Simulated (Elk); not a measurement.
The cell is COD entry 9011682, as deposited and not checked against the literature; nothing was relaxed. The listed cell was then made from it by scaling, straining or moving an atom.

AgBr: DFT, PBE, all-electron APW+lo, Dirac cores, scalar-relativistic bands (Elk 11.2.3 with local patches). What sets it apart from a plain run of this crystal: z strained by +2 % at fixed volume.

```
tasks
  0
  110
  115

xctype
  20

rgkmax
  8.0

gmaxvr
  16.0

lmaxapw
  10

lmaxo
  8

lmaxi
  3

nrmtscf
  2.0

nempty
  8

epspot
  1e-06

epsengy
  1e-05

maxscl
  120

hmaxvr
  6.0

swidth
  0.0005

tforce
  .true.

sppath
  './'

avec
  0.00000000000 5.40011031768 5.56292096362
  5.40011031768 0.00000000000 5.56292096362
  5.40011031768 5.40011031768 0.00000000000

atoms
  2
  'Ag.in'
  1
  0.500000000000 0.500000000000 0.500000000000   0.000 0.000 0.000
  'Br.in'
  1
  0.000000000000 0.000000000000 0.000000000000   0.000 0.000 0.000

ngridk
  7 7 7
```

INFO.OUT, last loops:

```


┌──────────────────┐
│ Loop number : 16 │
└──────────────────┘

Energies :
 Fermi                       :     0.13559485747134
 sum of occupied eigenvalues :     -4699.8788834885
 electron kinetic            :      8235.9334903991
 core electron kinetic       :      7802.6937956920
 Coulomb                     :     -15918.100835720
 Coulomb potential           :     -12620.627642085
 nuclear-nuclear             :     -885.79904295182
 electron-nuclear            :     -17463.105358639
 Hartree                     :      2430.8035658711
 Madelung                    :     -9607.7870146775
 xc potential                :     -315.18473180222
 exchange                    :     -237.57751401290
 correlation                 :     -4.2309274707061
 electron entropic           :    -0.10864664727544E-11
 total energy                :     -7923.9757868047

Density of states at Fermi energy :   0.2006966912E-06
 (states/Hartree/unit cell)

Estimated indirect band gap :   0.2420033008E-01
 from k-point 4 to k-point 1
Estimated direct band gap   :   0.9158469991E-01
 at k-point 1

Charges :
 core                        :    46.00000000
 valence                     :    36.00000000
 interstitial                :    2.731310488
 muffin-tins (core leakage)
  species : 1 (Ag)
   atom 1                    :    45.79051385     ( -0.3886526088E-06)
  species : 2 (Br)
   atom 1                    :    33.47817567     (  0.2269562284E-04)
 total in muffin-tins        :    79.26868951
 total calculated charge     :    81.99989168
 total charge                :    82.00000000
 error                       :   0.1083239825E-03

RMS change in Kohn-Sham potential (target) :   0.1778804036E-07 (  0.1000000000E-05)
Absolute change in total energy (target)   :   0.4826360055E-05 (  0.1000000000E-04)

Convergence targets achieved

┌──────────────────┐
│ Loop number : 17 │
└──────────────────┘

Energies :
 Fermi                       :     0.13559487082285
 sum of occupied eigenvalues :     -4699.8788825788
 electron kinetic            :      8235.9334916831
 core electron kinetic       :      7802.6937958288
 Coulomb                     :     -15918.100836090
 Coulomb potential           :     -12620.627642353
 nuclear-nuclear             :     -885.79904295182
 electron-nuclear            :     -17463.105358987
 Hartree                     :      2430.8035658494
 Madelung                    :     -9607.7870149132
 xc potential                :     -315.18473190922
 exchange                    :     -237.57751400922
 correlation                 :     -4.2309274721629
 electron entropic           :    -0.10864664742433E-11
 total energy                :     -7923.9757858878

Density of states at Fermi energy :   0.2006966767E-06
 (states/Hartree/unit cell)

Estimated indirect band gap :   0.2420031892E-01
 from k-point 4 to k-point 1
Estimated direct band gap   :   0.9158468824E-01
 at k-point 1

Charges :
 core                        :    46.00000000
 valence                     :    36.00000000
 interstitial                :    2.731310527
 muffin-tins (core leakage)
  species : 1 (Ag)
   atom 1                    :    45.79051381     ( -0.3886534223E-06)
  species : 2 (Br)
   atom 1                    :    33.47817566     (  0.2269562464E-04)
 total in muffin-tins        :    79.26868947
 total calculated charge     :    81.99989168
 total charge                :    82.00000000
 error                       :   0.1083239786E-03

┌──────────────────────────────┐
│ Self-consistent loop stopped │
└──────────────────────────────┘

Wrote STATE.OUT

Warning : forces can be off the total's slope at a low rgkmax or by a GGA

Forces :
 species :    1 (Ag)
  atom :    1
   Hellmann-Feynman          :     0.00000000    0.00000000   -0.00000000
   IBS                       :    -0.00000000    0.00000000    0.00000000
   total force               :    -0.00000000    0.00000000   -0.00000000
   total magnitude           :     0.00000000
 species :    2 (Br)
  atom :    1
   Hellmann-Feynman          :     0.00000000   -0.00000000   -0.00000000
   IBS                       :     0.00000000    0.00000000    0.00000000
   total force               :     0.00000000   -0.00000000    0.00000000
   total magnitude           :     0.00000000
```

EVALCORE.OUT:

```
Species :    1 (Ag), atom :    1
 n =  1, l =  0, k =  1 :   -930.0479608    
 n =  2, l =  0, k =  1 :   -136.6445321    
 n =  2, l =  1, k =  1 :   -126.9591377    
 n =  2, l =  1, k =  2 :   -120.5154729    
 n =  3, l =  0, k =  1 :   -24.80284505    
 n =  3, l =  1, k =  1 :   -20.95044908    
 n =  3, l =  1, k =  2 :   -19.81319128    
 n =  3, l =  2, k =  2 :   -12.99531372    
 n =  3, l =  2, k =  3 :   -12.76628350    
Species :    2 (Br), atom :    1
 n =  1, l =  0, k =  1 :   -488.9192116    
 n =  2, l =  0, k =  1 :   -63.31376237    
 n =  2, l =  1, k =  1 :   -56.97938349    
 n =  2, l =  1, k =  2 :   -55.23360242    
 n =  3, l =  0, k =  1 :   -8.397401068    
 n =  3, l =  1, k =  1 :   -6.195110830    
 n =  3, l =  1, k =  2 :   -5.943957960
```

EFG.OUT:

```
(electric field gradient tensor is in Cartesian coordinates)
Species :    1 (Ag), atom :    1
 EFG tensor :
  0.7509642525E-01 -0.3048108666E-17 -0.1999519840E-16
 -0.3048108666E-17  0.7509642525E-01  0.2364622491E-16
 -0.1999519840E-16  0.2364622491E-16 -0.1501928505    
 trace :  -0.1137978600E-14
 eigenvalues :
 -0.1501928505      0.7509642525E-01  0.7509642525E-01
Species :    2 (Br), atom :    1
 EFG tensor :
 -0.1491655119     -0.2641639973E-16  0.1055897215E-15
 -0.2641639973E-16 -0.1491655119     -0.5049085314E-16
  0.1055897215E-15 -0.5049085314E-16  0.2983310238    
 trace :  -0.1831867991E-14
 eigenvalues :
 -0.1491655119     -0.1491655119      0.2983310238
```

Time and hardware: the Elk run behind this (2 atoms in its input) took 92 s on one thread (processor not recorded).
